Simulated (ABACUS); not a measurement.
Input of an ABACUS 3.10.1 run:

INPUT

```
INPUT_PARAMETERS
suffix              WN2
calculation         scf
basis_type          pw
pseudo_dir          ./
symmetry            1
dft_functional      pbesol
ecutwfc             84
pseudo_rcut         7
nspin               1
nbands              16
ks_solver           dav
smearing_method     fd
smearing_sigma      0.00367493
scf_thr             1e-08
scf_nmax            100
mixing_type         broyden
mixing_beta         0.7
cal_force           1
cal_stress          1
out_chg             1
out_pot             2
out_elf             1
```

Contents of STRU:

```
ATOMIC_SPECIES
W 183.8400 W.upf
N 14.0070 N.upf

LATTICE_CONSTANT
1.8897261246

LATTICE_VECTORS
2.9164117219 0.0000000000 0.0000000000
-1.4582058609 2.5256866390 0.0000000000
0.0000000000 0.0000000000 3.9011087300

ATOMIC_POSITIONS
Direct

W
0.0
1
0.6666666667 0.3333333333 0.5000000000 1 1 1

N
0.0
2
0.0000000000 0.0000000000 0.1817509600 1 1 1
0.0000000000 0.0000000000 0.8182490400 1 1 1
```

Contents of KPT:

```
K_POINTS
0
Gamma
10 10 7 0 0 0
```

Potentials or basis: PseudoDojo NC SR 0.4.1 PBEsol standard, plane waves.

Run with:

```bash
$ OMP_NUM_THREADS=1 mpirun -np 4 abacus > log
```

(1) Predict the pressure.

(2) Estimate the largest force.

(3) What does it give for the band gap on the k mesh?

Results:

(1) -5.5 GPa.

(2) 0.136 eV/Å.

(3) 1.57 eV, direct.

Caveat: spin-orbit coupling is left out, which moves the levels of the heavy elements; an odd mesh through Γ misses points on the zone boundary, where band edges often lie.

The PBEsol single point behind this (3 atoms in its input) needed 9.2 s on 4 MPI ranks of Intel Xeon 6975P-C (Granite Rapids). The host was shared, so the time is rough.
